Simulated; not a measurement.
# CsAu: what a set of calculations says

Plane-wave DFT with scalar-relativistic PAW potentials. The crystal relaxes under PBE to Pm-3m with a = 4.373 Å, 41.81 Å³/atom. No spin polarisation.

```yaml
crystal:
  lattice:
    - [4.37288, 0.00000, 0.00000]
    - [0.00000, 4.37288, 0.00000]
    - [0.00000, 0.00000, 4.37288]
  atoms:
    - { symbol: Cs, position: [0.50000, 0.50000, 0.50000] }
    - { symbol: Au, position: [0.00000, 0.00000, 0.00000] }
```

Each line comes from a run of its own, at the level named and at that level's relaxed cell.

- Bands. PBE: gap 1.08 eV, indirect; electron mass 0.27 mₑ, top hole band's mass 0.23 mₑ.
- Compression. PBE: B0 = 10 GPa, B' = 4.9.
- Surfaces. PBE: (110) CsAu 0.13 J/m².
- Under pressure. PBE: at 60 GPa the volume is 45.9 % of its rest value, relaxed within the start's symmetry (group found there: Pm-3m).

Gaps are Kohn–Sham gaps. All values are for 0 K without zero-point motion.

Spin-orbit coupling is left out, which matters for the bands of heavy elements.

Cost: 19 of the runs behind this (inputs of 2 to 8 atoms) took 2.6 s to 2.6 min of wall time each (median 5.4 s), on one thread of Intel Xeon at 2.5 GHz (Skylake/Cascade Lake), where recorded. Some hosts were shared, and the program was a development build.
